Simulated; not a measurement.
# MnAu (Pm-3m): a series of runs

The runs below take MnAu through single point, with RPBE, PBE.

Everything below comes from runs of the program. Logs are shortened: lines on timing, memory, paths and dates and some standing lists are left out, and cuts for length are marked.

## 1. The structure

The structure is cubic, space group Pm-3m (No. 221). Conventional cell: a = 3.208 Å, b = 3.208 Å, c = 3.208 Å, α = 90.00°, β = 90.00°, γ = 90.00°. Au (site symmetry m-3m) is surrounded by 8 Mn at 2.78 Å. Mn (site symmetry m-3m) has 8 Au at 2.78 Å as nearest neighbours.

The cell comes from a database or a generator and needn't be the stable form of this composition.

## 2. Single point, RPBE, collinear spin, ferromagnetic start

File input.yaml:

```yaml
crystal:
  lattice:
    - [3.20775807, 0.0, 0.0]
    - [0.0, 3.20775807, 0.0]
    - [0.0, 0.0, 3.20775807]
  atoms:
    - { symbol: Au, position: [0.0, 0.0, 0.0] }
    - { symbol: Mn, position: [0.5, 0.5, 0.5], spin: 4.0 }
kpoints:
  mp_grid: { grid: [8, 8, 8] }
scf:
  occupations: { method: gaussian, width: 0.05 }
hamiltonian:
  xc: rpbe
  pseudopotentials: { kind: all_electron, lapw: { basis_error: 0.001 } }
magnetization:
  spin_polarized: true
output:
  forces: true
  stress: true
  eigenvalues: true
```

Potentials or basis: all-electron LAPW, scalar-relativistic.

Run with:

```
$ dft run input.yaml --threads 2 --pin off --max-ram 6144MiB --backend cpu --events-out ev --progress --plain --runs-dir out
```

Log:

```text
Warning: RAYON_NUM_THREADS=2 ignored (pool sized by the plan → 2); use --threads N
LAPW: plane waves up to 8.130 Å⁻¹, error target 1.0e-3 eV per atom; small_component_spin mean_spin; Mn in spheres of 1.345 Å, 15 of its electrons in bands, Dirac shells []; Au in spheres of 1.433 Å, 43 of its electrons in bands, Dirac shells [] (how accurate: hamiltonian.pseudopotentials.lapw.basis_error, Limitations)
Engine: dft, x86_64-unknown-linux-gnu
Pseudopotentials: kind: all_electron
Pseudopotential: Au, LAPW, valence charge 43, lapw/all_electron/scalar/gaussian/Au, Koelling and Harmon's equation, gaussian nucleus
Pseudopotential: Mn, LAPW, valence charge 15, lapw/all_electron/scalar/gaussian/Mn, Koelling and Harmon's equation, gaussian nucleus
Functional definition: RPBE
  parameter kappa = 0.804
  parameter beta = 0.06672455060314922
  exchange = rpbe_x(kappa = kappa, mu = beta*pi^2/3)
  correlation = pbe_c(beta = beta)
Crystal: 2 atoms, lattice volume = 33.007 Å³
Basis set: ecut = 251.85712821702194 eV, 305 PW (Γ), exchange–correlation at level 2
Bands: 38, of which v1, the nominal top of the filled ones, is band 29 counted from 1 (28 counted from 0)
Symmetry: 48 space group operations
Space group: Pm-3m (ITA 221), of the structure as read, at distance tolerance 3.2e-5 Å
Magnetic group: BNS 221.92 (UNI 1594), of the structure as read, at distance tolerance 3.2e-5 Å
k-points: 35 of 512
Non-local potential: Au, projectors of the file, none
Non-local potential: Mn, projectors of the file, none
Initial density: superposition of atomic densities (chi_scale 0.1, normalization cell, long waves kept (reshape's long-wave potential 0.00 eV rms))
Starting moments: Σ|m| = 4 μB on 1 of 2 sites
Initial wavefunctions: plane waves of lowest kinetic energy (no species holds an atomic orbital)
Functional: x = rpbe, c = pbe(β = 0.06672455060314922)
iter 1 solved again at ethr=2.00e-3 eV; its pass at ethr=1.00e-1 eV (dr2=1.16e0 eV) is discarded
SCF iter   1: F=—  HF=-548772.835307 eV  |F-HF|=—  |Δ(HF+E_count)|=         —  Δρ=2.47e-2 (↑2.25e-2 ↓2.47e-2)  dr2=1.16e0  dr2_m=3.54e-3  M=3.976 μB ∫|m|=4.065 μB  β_m=0.30  ethr=2.00e-3  ⟨swp⟩=2.0  Hψ=16887  notcnv=0
Mixer restart at iter 1: flushing history
preconditioner: auto → Resta (q_TF=auto, 2.997 Å⁻¹)  ε∞=6.9  [insulator: Δε(μ)=0.061 eV  Ē_g=11.272 eV  σ=0.050 eV  W_gap=0.60  n_scr=18 (ndim 8)  ℏωp=27.4 eV  f_vac=0.000  D(μ)=2.11/eV (n_scr^D=26)  ε∞_Penn≈6.9]
spin=Collinear: Resta preconditioning applied to the charge; magnetization (m = ρ↑ − ρ↓) channel mixes plain (no charge-response kernel on spin).
iter 2 solved again at ethr=3.40e-5 eV; its pass at ethr=2.00e-3 eV (dr2=1.97e-2 eV) is discarded
[... 10 lines left out ...]
SCF iter   9: F=—  HF=-548771.991395 eV  |F-HF|=—  |Δ(HF+E_count)|=   6.51e-7  Δρ=1.99e-5 (↑1.99e-5 ↓1.90e-5)  dr2=9.55e-7  dr2_m=3.01e-9  M=4.103 μB ∫|m|=4.278 μB  β_m=0.95  ethr=1.41e-8  ⟨swp⟩=2.0  Hψ=7440  notcnv=0
SCF iter  10: F=—  HF=-548771.991395 eV  |F-HF|=—  |Δ(HF+E_count)|=   8.57e-8  Δρ=7.85e-6 (↑7.85e-6 ↓7.60e-6)  dr2=1.24e-7  dr2_m=6.87e-11  M=4.103 μB ∫|m|=4.278 μB  β_m=0.98  ethr=1.65e-9  ⟨swp⟩=2.1  Hψ=7442  notcnv=0
SCF iter  11: F=-548771.991395 eV  HF=-548771.991395 eV  |F-HF|=1.27e-8  |Δ(HF+E_count)|=   3.14e-9  Δρ=1.50e-6 (↑1.38e-6 ↓1.50e-6)  dr2=1.87e-9  dr2_m=1.34e-10  M=4.103 μB ∫|m|=4.278 μB  ethr=2.14e-10  ⟨swp⟩=2.4  Hψ=7477  notcnv=0
SCF 1 converged in 11 iterations: F = -548771.991395 eV  dr2 = 1.87e-9
SCF converged after 11 iterations
Magnetization: 4.1034 μB (31.0517 up, 26.9483 down)
Absolute magnetization: 4.2776 μB (∫|ρ↑−ρ↓|)
Spin contamination: 0.1370 ħ² per cell (⟨S²⟩ above its minimum at these occupations)
Per-site moments (μB) at R_I (Å): [(0.05924097928927097, 1.4326123105487754), (4.000126541043349, 1.345387625870341)]
Free energy (F): -548771.991395 eV
Harris-Foulkes:  -548771.991395 eV  (|F-HF|=1.27e-8)
Internal energy: -548771.989346 eV  (E = F + TS)
E sigma→0 (E₀):  -548771.990371 eV
Entropy (-TS):   -0.002049 eV (-1.024 meV/atom)
Fermi energy:    20.054956 eV
--- Per-component energies (eV) ---
  E_band       = -4251.874272
  E_kinetic    = 621484.185724
  E_xc         = -11359.296025
  E_electrostatic = -1158896.879045  (all electrons and nuclei)
  E_smearing   = -0.002049  (= −TS)
  E_closure    = 0.000000  (closes the sum)
  E_atoms      = -548760.270346  (free atoms, spherical and without spin; not in F)
  Σ components = -548771.991395   (vs F -548771.991395, Δ=0.00e0)
  Basis errors (estimates in eV, not in F): energy 2.9e-4 per atom: plane waves 2.4e-4 (1.3e-4 summed), levels above the bands 0.0e0, relativity 2.2e-8, radial functions 4.6e-5, core shells 1.7e-8; eigenvalues (radial functions only) 3.4e-6; not estimated: angular momenta, meshes, grids; target (lapw.basis_error) 1.0e-3; muffin-tin radii Mn 1.345 Å, Au 1.433 Å
--- Forces (eV/Å), atoms counted from 1 ---
  atom   1  Au    -0.00000000    -0.00000000     0.00000000
  atom   2  Mn    -0.00000000     0.00000000     0.00000000
  max |Σ_I F_I| component: 5.13e-30 eV/Å
--- Stress (GPa, compression-positive) ---
        4.889711      -0.000000       0.000000
       -0.000000       4.889711       0.000000
        0.000000       0.000000       4.889711
  P = ⅓ Tr σ = 4.8897 GPa (48.897 kbar)
--- Band table (eV; the first three rows and the last of 70) ---
  k-point 0 ↑: bands = ["-303.2625", "-303.2625", "-303.2625", "-303.2410", "-303.2410", "-85.9396", "-61.5399", "-58.9767", "-58.9613", "-58.9613", "-58.9613", "-58.9491", "-58.9491", "-58.9491", "-37.3780", "-37.3780", "-37.3780", "-30.2086", "-30.2086", "-30.2086", "10.7933", "13.7440", "13.7440", "15.6809", "15.6809", "15.6809", "17.5958", "17.5958", "18.4958", "18.4958", "18.4958", "26.2345", "26.2345", "26.2345", "31.5619", "33.2278", "33.2278", "37.5549"]
  k-point 1 ↑: bands = ["-303.2625", "-303.2625", "-303.2625", "-303.2410", "-303.2410", "-85.9395", "-61.5397", "-58.9767", "-58.9613", "-58.9613", "-58.9613", "-58.9492", "-58.9491", "-58.9491", "-37.3824", "-37.3775", "-37.3775", "-30.2123", "-30.2085", "-30.2085", "11.0631", "13.8391", "13.8897", "15.6447", "15.6447", "15.7473", "17.4801", "17.6405", "18.2809", "18.2809", "18.4143", "24.6470", "26.7973", "26.7973", "32.1256", "33.0558", "34.5436", "37.2611"]
  k-point 2 ↑: bands = ["-303.2625", "-303.2625", "-303.2625", "-303.2410", "-303.2410", "-85.9393", "-61.5392", "-58.9767", "-58.9613", "-58.9613", "-58.9613", "-58.9492", "-58.9491", "-58.9491", "-37.3931", "-37.3765", "-37.3765", "-30.2213", "-30.2083", "-30.2083", "11.8157", "14.0988", "14.2735", "15.5576", "15.5576", "15.9266", "17.1696", "17.7468", "17.8327", "17.8327", "18.1986", "22.0283", "28.2724", "28.2724", "32.2124", "32.6500", "36.8058", "37.2614"]
  k-point 34 ↓: bands = ["-303.2503", "-303.2503", "-303.2503", "-303.2312", "-303.2312", "-85.8496", "-58.9571", "-58.9439", "-58.9439", "-58.9439", "-58.9335", "-58.9335", "-58.9335", "-57.2728", "-37.3004", "-37.3004", "-37.3004", "-26.0212", "-26.0212", "-26.0212", "14.3514", "14.3514", "14.3514", "17.0777", "17.0777", "18.8418", "18.8418", "18.8418", "22.3787", "22.3787", "23.1951", "26.8856", "26.8856", "26.8856", "27.3235", "27.7743", "27.7743", "27.7743"]
```

Wall time 24 s (2 threads of Intel Xeon at 2.70GHz, shared host); peak memory 0.52 GiB.

What came out:

| Property | Result |
| --- | --- |
| Free energy | -548771.9914 eV |
| Pressure | 4.9 GPa |
| Band gap on the k mesh | none (metal or under the smearing width) |
| Net moment | 4.10 μB per cell |
| Absolute moment | 4.28 μB per cell |
| Site moments | Au +0.06; Mn +4.00 μB |

## 3. Single point, PBE, collinear spin, ferromagnetic start

Changes to input.yaml since step 2:

```diff
@@ -11,5 +11,5 @@
 scf:
-  occupations: { method: gaussian, width: 0.05 }
+  occupations: { method: gaussian, width: 0.02 }
 hamiltonian:
-  xc: rpbe
+  xc: pbe
   pseudopotentials: { kind: all_electron, lapw: { basis_error: 0.001 } }
```

Potentials or basis: all-electron LAPW, scalar-relativistic.

Run with:

```
$ dft run input.yaml --threads 2 --pin off --max-ram 6144MiB --backend cpu --events-out ev --progress --plain --runs-dir out
```

Run time: 25 s. Hardware: 2 threads of Intel Xeon at 2.70GHz, shared host; peak memory 0.52 GiB.

The run converged. Its results:

| Quantity | Value |
| --- | --- |
| Free energy | -548753.0198 eV |
| Pressure | 0.6 GPa |
| Band gap on the k mesh | none (metal or under the smearing width) |
| Net moment | 4.05 μB per cell |
| Absolute moment | 4.23 μB per cell |
| Site moments | Au +0.05; Mn +3.95 μB |

Levels at points of the mesh, in eV from the Fermi level:
Spin up:
| k point | band 29 | band 30 | band 31 | band 32 | band 33 | band 34 |
| --- | --- | --- | --- | --- | --- | --- |
| (0.00, 0.00, 0.00) | -1.51 | -1.51 | -1.51 | 6.17 | 6.17 | 6.17 |
| (0.00, 0.00, -0.50) | -2.69 | -2.21 | -2.19 | -1.31 | 12.07 | 12.07 |
| (0.00, -0.50, -0.50) | -1.28 | -1.28 | -0.93 | -0.93 | 2.45 | 5.01 |
| (-0.50, -0.50, -0.50) | -1.93 | -1.93 | 3.19 | 5.44 | 5.49 | 5.49 |
Spin down:
| k point | band 24 | band 25 | band 26 | band 27 | band 28 | band 29 | band 30 | band 31 |
| --- | --- | --- | --- | --- | --- | --- | --- | --- |
| (0.00, 0.00, 0.00) | -3.99 | -3.99 | -3.99 | 0.87 | 0.87 | 1.82 | 1.82 | 1.82 |
| (0.00, 0.00, -0.50) | -4.53 | -4.00 | -3.72 | -2.13 | 0.02 | 0.56 | 0.56 | 1.40 |
| (0.00, -0.50, -0.50) | -4.80 | -3.01 | -1.51 | -0.60 | -0.60 | 1.19 | 1.86 | 1.86 |
| (-0.50, -0.50, -0.50) | -2.97 | -2.97 | -1.27 | -1.27 | -1.27 | 2.22 | 2.22 | 3.11 |
